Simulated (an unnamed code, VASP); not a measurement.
**Two plane-wave programs on MgI2**

```
Mg I
1.0
     4.12415    0.00000    0.00000
    -2.06208    3.57162    0.00000
     0.00000    0.00000    6.83418
Mg I
1 2
Direct
  0.00000 0.00000 0.00000
  0.33333 0.66667 0.75464
  0.66667 0.33333 0.24536
```

Alike in both runs: functional PBE; dispersion D3(BJ); k mesh 6 × 6 × 4; occupations gaussian, width 0.02 eV; no spin polarisation.

The unnamed code relaxed the structure, and its values are those at the end. VASP's run is a single point on that final structure, the one shown.

```csv
,VASP,unnamed code
version,VASP 6.6.1,unnamed code
potentials or method,"VASP PAW PBE potentials, release 64 (Mg, I)","scalar-relativistic, plane waves, PAW"
plane-wave cutoff (eV),520,420
valence electrons in the cell,16,44
```

|  | VASP | unnamed code | unnamed code less VASP |
| --- | --- | --- | --- |
| gap on the k mesh at the Fermi level (eV) | 3.52 | 3.54 | +0.020 |
| least direct gap on the mesh (eV) | 3.75 | 3.77 | +0.018 |
| pressure (GPa) | 0.0 | 0.0 | +0.06 |
| rms of the force components (eV/Å) | 0.003 | 0.001 | -0.0019 |

The two sets of potentials don't hold the same shells in valence.

Caveats: spin-orbit coupling is left out, which moves the levels of the heavy elements. A k mesh can miss the band edges. PBE gaps usually lie below the measured ones, often by a third to a half.

Run times:

|  | unnamed code | VASP |
| --- | --- | --- |
| wall time | 4.9 s | not given |
| run on | 4 threads | 1 core |
| processor | Arm Neoverse V2 | Intel Xeon Platinum 8175M (Skylake/Cascade Lake) |
| launch command | `dft run input.yaml --threads 4 --pin off --max-ram 12288MiB --backend cpu --events-out ev --progress --plain --runs-dir out` | `mpirun -np 1 vasp_std > vasp.out` |

Each run was timed once on a shared host, so it is rough. The unnamed code's time covers its whole relaxation, of 5 steps. The unnamed code was a development build. These times show the scale of the cost.
